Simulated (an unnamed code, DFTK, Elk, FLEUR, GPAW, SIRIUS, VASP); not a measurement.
# One calculation of PbS, 7 ways

```
Pb S
1.0
     0.00000    2.96575    2.96575
     2.96575    0.00000    2.96575
     2.96575    2.96575    0.00000
Pb S
1 1
Direct
  0.00000 0.00000 0.00000
  0.50000 0.50000 0.50000
```

Alike in all runs: task equation of state; functional PBEsol; k mesh 8 × 8 × 8; occupations fermi-dirac, width 0.05 eV; no spin polarisation; no spin-orbit coupling.

| program and potentials | plane-wave cutoff (eV) | notes | equilibrium volume (Å³/atom) | bulk modulus (GPa) |
| --- | --- | --- | --- | --- |
| unnamed code, all-electron LAPW, scalar-relativistic | - | - | 25.70 | 59.1 |
| VASP, PBE PAW files Pb_d, S, 520 eV | 520 | potentials made for PBE | 25.71 | 59.1 |
| Elk, all-electron APW+lo, large basis | - | - | 25.72 | 59.1 |
| SIRIUS, PseudoDojo 0.4.1 PBEsol standard (scalar relativistic) | 765 | - | 25.72 | 59.3 |
| GPAW, PAW data sets generated for this functional | 600 | - | 25.60 | 58.9 |
| FLEUR, all-electron, FLAPW | - | - | 25.71 | 59.1 |
| DFTK, PseudoDojo SR PBEsol 0.4.1 standard (PBEsol) | 925 | - | 25.72 | 59.3 |

The equilibrium volume spans 25.60 (GPAW, PAW data sets generated for this functional) to 25.72 Å³/atom (DFTK, PseudoDojo SR PBEsol 0.4.1 standard (PBEsol)), with all-electron results at 25.70 to 25.72. The bulk modulus spans 58.9 (GPAW, PAW data sets generated for this functional) to 59.3 GPa (SIRIUS, PseudoDojo 0.4.1 PBEsol standard (scalar relativistic)), with all-electron results at 59.1.

The functional is the same throughout but for its coding, so the spread measures potentials, basis and numerics; runs on potential files found faulty are left out.

Time and hardware: PBEsol equation of state in the unnamed code, 91 s on one thread. The hosts were shared, so the times are rough. The unnamed code was a development build.
